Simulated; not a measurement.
Geometry optimisation: input, command and trajectory.

```yaml
crystal:
  lattice:
    - [4.7391935631, 0.0, -0.0280658426]
    - [0.0, 7.0671267302, 0.0]
    - [-2.9812307073, 0.0, 7.4198649625]
  atoms:
    - { symbol: Li, position: [0.4996990709, 0.4917501863, 0.8039860407] }
    - { symbol: Li, position: [0.5003009291, 0.9917501863, 0.6960139593] }
    - { symbol: Li, position: [0.5003009291, 0.5082498137, 0.1960139593] }
    - { symbol: Li, position: [0.4996990709, 0.0082498137, 0.3039860407] }
    - { symbol: Al, position: [0.1010036494, 0.1964930589, 0.9205031394] }
    - { symbol: Al, position: [0.8989963506, 0.6964930589, 0.5794968606] }
    - { symbol: Al, position: [0.8989963506, 0.8035069411, 0.0794968606] }
    - { symbol: Al, position: [0.1010036494, 0.3035069411, 0.4205031394] }
    - { symbol: H, position: [0.73600946, 0.2355826901, 0.8021982594] }
    - { symbol: H, position: [0.26399054, 0.7355826901, 0.6978017406] }
    - { symbol: H, position: [0.26399054, 0.7644173099, 0.1978017406] }
    - { symbol: H, position: [0.73600946, 0.2644173099, 0.3021982594] }
    - { symbol: H, position: [0.27307268, 0.4075026568, 0.9592426149] }
    - { symbol: H, position: [0.72692732, 0.9075026568, 0.5407573851] }
    - { symbol: H, position: [0.72692732, 0.5924973432, 0.0407573851] }
    - { symbol: H, position: [0.27307268, 0.0924973432, 0.4592426149] }
    - { symbol: H, position: [0.1481117091, 0.1162026205, 0.1233830949] }
    - { symbol: H, position: [0.8518882909, 0.6162026205, 0.3766169051] }
    - { symbol: H, position: [0.8518882909, 0.8837973795, 0.8766169051] }
    - { symbol: H, position: [0.1481117091, 0.3837973795, 0.6233830949] }
    - { symbol: H, position: [0.2694685875, 0.0622738588, 0.8240414102] }
    - { symbol: H, position: [0.7305314125, 0.5622738588, 0.6759585898] }
    - { symbol: H, position: [0.7305314125, 0.9377261412, 0.1759585898] }
    - { symbol: H, position: [0.2694685875, 0.4377261412, 0.3240414102] }
basis:
  ecutwfc: 420
kpoints:
  mp_grid: { grid: [6, 4, 4] }
hamiltonian:
  xc: pbe
  dispersion: d3bj
scf:
  occupations: { method: gaussian, width: 0.02 }
output:
  forces: true
  stress: true
  eigenvalues: true
relax:
  adjacent_minimum: "off"
  f_tol: 0.01
  max_steps: 30
  cell: { stress_tol: 0.1, fix: [volume] }
```

```bash
dft run input.yaml --threads 4 --pin off --max-ram 10240MiB --backend cpu --events-out ev --progress --plain --runs-dir out
```

These are results of DFT PBE+D3(BJ), scalar-relativistic, plane waves, PAW, not measurements.

The volume is held at 1.06 times that of the relaxed cell.

Of 7 frames 6 are shown, positions in Å and forces in eV/Å; the SCF threshold varies from step to step. Steps run on the plane waves of an earlier cell, with a Pulay correction in the pressure. The basis is chosen afresh for the last frame, the zero of the energies, and at times for earlier ones too; energy and pressure step there, also at an unchanged geometry.

```xyz
24
Lattice="4.7392 0.0000 -0.0281 0.0000 7.0671 0.0000 -2.9812 0.0000 7.4199" Properties=species:S:1:pos:R:3:forces:R:3 pbc="T T T" step=1 free_energy_over_end_meV_per_atom=0.79 pressure_GPa=-1.70
Li   -0.0287    3.4753    5.9514   -0.0060    0.0011   -0.0039
Li    0.2960    7.0088    5.1503    0.0060    0.0011    0.0039
Li    1.7867    3.5919    1.4404    0.0060   -0.0011    0.0039
Li    1.4619    0.0583    2.2415   -0.0060   -0.0011   -0.0039
Al   -2.2656    1.3886    6.8272    0.0109   -0.0055    0.0167
Al    2.5329    4.9222    4.2746   -0.0109   -0.0055   -0.0167
Al    4.0235    5.6785    0.5646   -0.0109    0.0055   -0.0167
Al   -0.7749    2.1449    3.1172    0.0109    0.0055    0.0167
H     1.0966    1.6649    5.9315    0.1203   -0.0238    0.0783
H    -0.8292    5.1985    5.1702   -0.1203   -0.0238   -0.0783
H     0.6614    5.4022    1.4603   -0.1203    0.0238   -0.0783
H     2.5872    1.8687    2.2216    0.1203    0.0238    0.0783
H    -1.5656    2.8799    7.1098   -0.0423   -0.1132   -0.0149
H     1.8329    6.4134    3.9919    0.0423   -0.1132    0.0149
H     3.3235    4.1873    0.2820    0.0423    0.1132    0.0149
H    -0.0750    0.6537    3.3999   -0.0423    0.1132   -0.0149
H     0.3341    0.8212    0.9113    0.0448    0.0457   -0.1271
H     2.9145    4.3548    2.7705   -0.0448    0.0457    0.1271
H     1.4239    6.2459    6.4805   -0.0448   -0.0457    0.1271
H    -1.1565    2.7123    4.6213    0.0448   -0.0457   -0.1271
H    -1.1796    0.4401    6.1067   -0.0976    0.0912    0.0591
H     1.4469    3.9737    4.9950    0.0976    0.0912   -0.0591
H     2.9376    6.6270    1.2851    0.0976   -0.0912   -0.0591
H     0.3110    3.0935    2.3968   -0.0976   -0.0912    0.0591
24
Lattice="4.7386 0.0000 -0.0321 0.0000 7.0602 0.0000 -2.9871 0.0000 7.4306" Properties=species:S:1:pos:R:3:forces:R:3 pbc="T T T" step=2 free_energy_over_end_meV_per_atom=0.13 pressure_GPa=-1.05
Li   -0.0353    3.4766    5.9549   -0.0064    0.0017   -0.0019
Li    0.2933    7.0067    5.1589    0.0064    0.0017    0.0019
Li    1.7868    3.5836    1.4436    0.0064   -0.0017    0.0019
Li    1.4582    0.0535    2.2396   -0.0064   -0.0017   -0.0019
Al   -2.2541    1.3862    6.8409   -0.0188    0.0102    0.0148
Al    2.5120    4.9164    4.2729    0.0188    0.0102   -0.0148
Al    4.0056    5.6740    0.5576    0.0188   -0.0102   -0.0148
Al   -0.7605    2.1439    3.1256   -0.0188   -0.0102    0.0148
H     1.1152    1.6627    5.9509    0.0173   -0.0015    0.0093
H    -0.8573    5.1928    5.1629   -0.0173   -0.0015   -0.0093
H     0.6363    5.3976    1.4476   -0.0173    0.0015   -0.0093
H     2.6088    1.8675    2.2356    0.0173    0.0015    0.0093
H    -1.5558    2.8651    7.1249   -0.0058   -0.0228   -0.0079
H     1.8137    6.3953    3.9889    0.0058   -0.0228    0.0079
H     3.3073    4.1951    0.2736    0.0058    0.0228    0.0079
H    -0.0622    0.6650    3.4096   -0.0058    0.0228   -0.0079
H     0.3540    0.8207    0.9021    0.0105    0.0092   -0.0165
H     2.8910    4.3509    2.7811   -0.0105    0.0092    0.0165
H     1.3974    6.2395    6.4964   -0.0105   -0.0092    0.0165
H    -1.1395    2.7094    4.6174    0.0105   -0.0092   -0.0165
H    -1.1773    0.4465    6.1188   -0.0212    0.0062    0.0005
H     1.4352    3.9766    4.9950    0.0212    0.0062   -0.0005
H     2.9288    6.6137    1.2797    0.0212   -0.0062   -0.0005
H     0.3162    3.0836    2.4035   -0.0212   -0.0062    0.0005
24
Lattice="4.7246 0.0000 -0.0314 0.0000 7.0913 0.0000 -2.9772 0.0000 7.4196" Properties=species:S:1:pos:R:3:forces:R:3 pbc="T T T" step=3 free_energy_over_end_meV_per_atom=0.08 pressure_GPa=-0.90
Li   -0.0340    3.4972    5.9457    0.0001   -0.0002   -0.0025
Li    0.2927    7.0428    5.1523   -0.0001   -0.0002    0.0025
Li    1.7813    3.5941    1.4425   -0.0001    0.0002    0.0025
Li    1.4546    0.0485    2.2359    0.0001    0.0002   -0.0025
Al   -2.2545    1.3938    6.8334    0.0186    0.0097    0.0106
Al    2.5131    4.9394    4.2646   -0.0186    0.0097   -0.0106
Al    4.0018    5.6975    0.5548   -0.0186   -0.0097   -0.0106
Al   -0.7658    2.1519    3.1236    0.0186   -0.0097    0.0106
H     1.1043    1.6727    5.9456   -0.0111   -0.0027   -0.0038
H    -0.8457    5.2183    5.1524    0.0111   -0.0027    0.0038
H     0.6430    5.4186    1.4426    0.0111    0.0027    0.0038
H     2.5930    1.8729    2.2358   -0.0111    0.0027   -0.0038
H    -1.5517    2.8677    7.1139    0.0097    0.0126    0.0058
H     1.8104    6.4133    3.9841   -0.0097    0.0126   -0.0058
H     3.2990    4.2236    0.2743   -0.0097   -0.0126   -0.0058
H    -0.0631    0.6779    3.4041    0.0097   -0.0126    0.0058
H     0.3519    0.8280    0.9039    0.0027   -0.0116    0.0031
H     2.8841    4.3736    2.7745   -0.0027   -0.0116   -0.0031
H     1.3955    6.2632    6.4843   -0.0027    0.0116   -0.0031
H    -1.1368    2.7176    4.6138    0.0027    0.0116    0.0031
H    -1.1847    0.4533    6.1061    0.0057   -0.0139   -0.0178
H     1.4434    3.9990    4.9920   -0.0057   -0.0139    0.0178
H     2.9320    6.6379    1.2821   -0.0057    0.0139    0.0178
H     0.3039    3.0923    2.3963    0.0057    0.0139   -0.0178
24
Lattice="4.7243 0.0000 -0.0332 0.0000 7.0916 0.0000 -2.9799 0.0000 7.4209" Properties=species:S:1:pos:R:3:forces:R:3 pbc="T T T" step=4 free_energy_over_end_meV_per_atom=0.04 pressure_GPa=-0.89
Li   -0.0358    3.4971    5.9461   -0.0013   -0.0004   -0.0050
Li    0.2902    7.0429    5.1521    0.0013   -0.0004    0.0050
Li    1.7801    3.5945    1.4416    0.0013    0.0004    0.0050
Li    1.4542    0.0487    2.2356   -0.0013    0.0004   -0.0050
Al   -2.2532    1.3945    6.8336    0.0060    0.0032    0.0083
Al    2.5076    4.9403    4.2646   -0.0060    0.0032   -0.0083
Al    3.9975    5.6971    0.5541   -0.0060   -0.0032   -0.0083
Al   -0.7632    2.1513    3.1231    0.0060   -0.0032    0.0083
H     1.1032    1.6718    5.9462   -0.0098    0.0025   -0.0024
H    -0.8488    5.2176    5.1520    0.0098    0.0025    0.0024
H     0.6412    5.4198    1.4415    0.0098   -0.0025    0.0024
H     2.5931    1.8740    2.2357   -0.0098   -0.0025   -0.0024
H    -1.5502    2.8683    7.1149    0.0055    0.0025    0.0021
H     1.8046    6.4141    3.9833   -0.0055    0.0025   -0.0021
H     3.2945    4.2233    0.2728   -0.0055   -0.0025   -0.0021
H    -0.0602    0.6775    3.4044    0.0055   -0.0025    0.0021
H     0.3554    0.8244    0.9008    0.0050   -0.0026    0.0075
H     2.8789    4.3702    2.7765   -0.0050   -0.0026   -0.0075
H     1.3890    6.2672    6.4869   -0.0050    0.0026   -0.0075
H    -1.1346    2.7214    4.6113    0.0050    0.0026    0.0075
H    -1.1893    0.4510    6.1009    0.0054   -0.0077   -0.0132
H     1.4437    3.9968    4.9973   -0.0054   -0.0077    0.0132
H     2.9337    6.6406    1.2868   -0.0054    0.0077    0.0132
H     0.3006    3.0948    2.3904    0.0054    0.0077   -0.0132
24
Lattice="4.7249 0.0000 -0.0303 0.0000 7.1015 0.0000 -2.9758 0.0000 7.4078" Properties=species:S:1:pos:R:3:forces:R:3 pbc="T T T" step=5 free_energy_over_end_meV_per_atom=0.04 pressure_GPa=-0.86
Li   -0.0316    3.5019    5.9272    0.0019    0.0058    0.0305
Li    0.2928    7.0527    5.1542   -0.0019    0.0058   -0.0305
Li    1.7807    3.5995    1.4503   -0.0019   -0.0058   -0.0305
Li    1.4563    0.0488    2.2233    0.0019   -0.0058    0.0305
Al   -2.2504    1.3933    6.8224    0.0024    0.0402    0.0016
Al    2.5116    4.9440    4.2591   -0.0024    0.0402   -0.0016
Al    3.9995    5.7082    0.5552   -0.0024   -0.0402   -0.0016
Al   -0.7625    2.1574    3.1185    0.0024   -0.0402    0.0016
H     1.0986    1.6795    5.9517   -0.0023   -0.0037    0.0023
H    -0.8373    5.2302    5.1297    0.0023   -0.0037   -0.0023
H     0.6506    5.4220    1.4258    0.0023    0.0037   -0.0023
H     2.5864    1.8713    2.2478   -0.0023    0.0037    0.0023
H    -1.5367    2.8618    7.1086   -0.0005   -0.0093   -0.0021
H     1.7980    6.4125    3.9729    0.0005   -0.0093    0.0021
H     3.2859    4.2397    0.2690    0.0005    0.0093    0.0021
H    -0.0489    0.6889    3.4046   -0.0005    0.0093   -0.0021
H     0.3652    0.8138    0.9006   -0.0013   -0.0007   -0.0022
H     2.8718    4.3646    2.7730    0.0013   -0.0007    0.0022
H     1.3839    6.2876    6.4769    0.0013    0.0007    0.0022
H    -1.1227    2.7369    4.6045   -0.0013    0.0007   -0.0022
H    -1.2038    0.4519    6.0628    0.0051   -0.0099    0.0000
H     1.4650    4.0026    5.0187   -0.0051   -0.0099    0.0000
H     2.9529    6.6496    1.3147   -0.0051    0.0099    0.0000
H     0.2841    3.0988    2.3589    0.0051    0.0099    0.0000
24
Lattice="4.7202 0.0000 -0.0298 0.0000 7.1081 0.0000 -2.9721 0.0000 7.4080" Properties=species:S:1:pos:R:3:forces:R:3 pbc="T T T" step=7 free_energy_over_end_meV_per_atom=0.00 pressure_GPa=-0.86
Li   -0.0303    3.5090    5.9356    0.0010   -0.0005    0.0003
Li    0.2923    7.0630    5.1466   -0.0010   -0.0005   -0.0003
Li    1.7784    3.5991    1.4426   -0.0010    0.0005   -0.0003
Li    1.4557    0.0451    2.2316    0.0010    0.0005    0.0003
Al   -2.2451    1.3985    6.8225    0.0002   -0.0086   -0.0028
Al    2.5071    4.9526    4.2597   -0.0002   -0.0086    0.0028
Al    3.9931    5.7096    0.5556   -0.0002    0.0086    0.0028
Al   -0.7590    2.1555    3.1185    0.0002    0.0086   -0.0028
H     1.0960    1.6799    5.9560    0.0012    0.0039   -0.0003
H    -0.8340    5.2339    5.1262   -0.0012    0.0039    0.0003
H     0.6521    5.4282    1.4222   -0.0012   -0.0039    0.0003
H     2.5821    1.8742    2.2520    0.0012   -0.0039   -0.0003
H    -1.5306    2.8645    7.1061    0.0020    0.0039   -0.0005
H     1.7926    6.4185    3.9761   -0.0020    0.0039    0.0005
H     3.2786    4.2436    0.2721   -0.0020   -0.0039    0.0005
H    -0.0445    0.6896    3.4021    0.0020   -0.0039   -0.0005
H     0.3686    0.8196    0.9014    0.0006   -0.0008    0.0003
H     2.8655    4.3737    2.7728   -0.0006   -0.0008   -0.0003
H     1.3794    6.2885    6.4768   -0.0006    0.0008   -0.0003
H    -1.1174    2.7344    4.6054    0.0006    0.0008    0.0003
H    -1.2032    0.4479    6.0650   -0.0014    0.0048    0.0005
H     1.4652    4.0020    5.0172    0.0014    0.0048   -0.0005
H     2.9512    6.6602    1.3132    0.0014   -0.0048   -0.0005
H     0.2829    3.1061    2.3610   -0.0014   -0.0048    0.0005
```

The run took 19 s on 4 threads of AMD EPYC 9R45 96-Core Processor (Zen 5), with other jobs on the host, peak memory 0.88 GiB.